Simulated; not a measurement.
ZnIn₂O₄ — In-115 NMR of the central transition

Cell: a Materials Project structure (computed, not necessarily an observed phase), atoms as given.

Space group Fd-3m:1 (No. 227); a = 9.0552 Å.

| site | Wyckoff | site symmetry | x | y | z |
| --- | --- | --- | --- | --- | --- |
| Zn | 8a | -43m | 0.7500 | 0.7500 | 0.2500 |
| In | 16d | .-3m | 0.3750 | 0.3750 | 0.6250 |
| O | 32e | .3m | 0.8811 | 0.8811 | 0.3811 |

One atom of each set is listed; the run and its k-mesh use a cell of 14 atoms with edges of 6.40, 6.40, 6.40 Å.

The numbers come from a DFT calculation (PBE, plane waves and PAW (field gradients read without the response of the frozen cores, which leaves them typically 4 to 6 % off), scalar-relativistic, 420 eV cutoff, Γ-centred 5×5×5 k-points, Fermi–Dirac smearing 0.02 eV).

In-115 has I = 9/2 and Q = 772.0 mb (Pyykkö 2018); at 21.1 T its Larmor frequency is ν₀ = 198.0 MHz (from the bare nuclear moment; shielding lowers the observed one by a per cent or two). Only the quadrupole interaction is simulated: positions count from each site's isotropic chemical shift, and shift anisotropy, dipolar and J coupling are left out.

Question: Give C_Q, η, the quadrupolar product P_Q = |C_Q|(1 + η²/3)^½, the second-order isotropic shift and the breadth of the pattern (static powder) for each In site.

Answer: 

| site | first shell | C_Q (MHz) | η | P_Q (MHz) | δ_QIS (ppm) | breadth (kHz) |
| --- | --- | --- | --- | --- | --- | --- |
| In | 6 O at 2.21 Å | -45.1 | 0.00 | 45.1 | -72.1 | 74.4 |

δ_QIS = −(ν_Q²/30ν₀²)[I(I+1) − 3/4](1 + η²/3) × 10⁶ ppm with ν_Q = 3|C_Q|/[2I(2I−1)]; it falls as 1/B₀² in ppm, and the breadth as 1/B₀ in kHz.

An axis of threefold or higher order runs through In, so V_zz lies along it and η is zero.

Without spin–orbit coupling (the program notes it for In) the gradients can shift by some per cent, and by up to a factor of two, as the program warns.

Hardware: 1 thread of AMD EPYC 9R45 (Zen 5) (x86_64; 16 cores open to the job, memory cap 3.0 GiB, no GPU), a shared host with a load of 0.2 a core. Wall time 3.9 s, CPU time 3.8 s, peak memory 0.56 GiB.
